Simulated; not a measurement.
## Compressing Ti$_{2}$SnC: a fit and a missing row

Ti$_{2}$SnC, P6_3/mmc, a = 3.176 Å, c = 13.794 Å. The structure is a Materials Project entry; whether it is the stable form wasn't checked. The program: PBE, PAW, 420 eV, Γ-centred 12×12×4 mesh on 8 atoms, Gaussian smearing 0.10 eV; no spin polarisation. Shape and atoms are relaxed at each volume; pressure is positive in compression.

| V (Å³/atom) | P (GPa) |
| --- | --- |
| 13.253 | ? |
| 13.705 | 15.84 |
| 14.157 | 9.64 |
| 14.609 | 4.40 |
| 15.060 | -0.02 |
| 15.512 | -3.72 |
| 15.964 | -6.79 |
| 16.566 | -10.01 |

**Question.** Take V0 = 15.060 Å³/atom, count pressures from its P0 = -0.02 GPa, fit the third-order Birch–Murnaghan form to the other rows, and predict the missing pressure.

**Answer.** With the Eulerian strain f = ½[(V0/V)^(2/3) − 1] and y = (P − P0)/[3f(1 + 2f)^(5/2)], the form is the line y = B0 + 1.5 B0 (B0′ − 4) f. Rows (f, y): 0.03244, 139.3; 0.02104, 138.1; 0.01024, 136.8; -0.00976, 132.7; -0.01906, 130.5; -0.03078, 126.8. Means f = 0.0006867, y = 134.03; Σ(Δf)² = 0.003003, ΣΔfΔy = 0.5877; the slope is their ratio. y = 133.9 + 195.7 f GPa, so B0 = 133.9 GPa and B0′ = 4 + 2 × (195.7)/(3 × 133.9) = 4.97. At V = 13.253, f = 0.04447, y = 142.60 and P = 23.52 GPa. The run gave 23.16 GPa, so the fit is 0.36 GPa too high, 1.1 % of the span of the series, against an rms of 0.06 GPa on the fitted rows. The row lies outside the fitted range. The points of y bend away from a line: a fourth-order term fitted to them gives P = 23.05 GPa at this row's volume (the line 23.52, the run 23.16).

Cost: 8 runs of about 14 core-minutes in all, on Arm Neoverse V1 (shared hosts).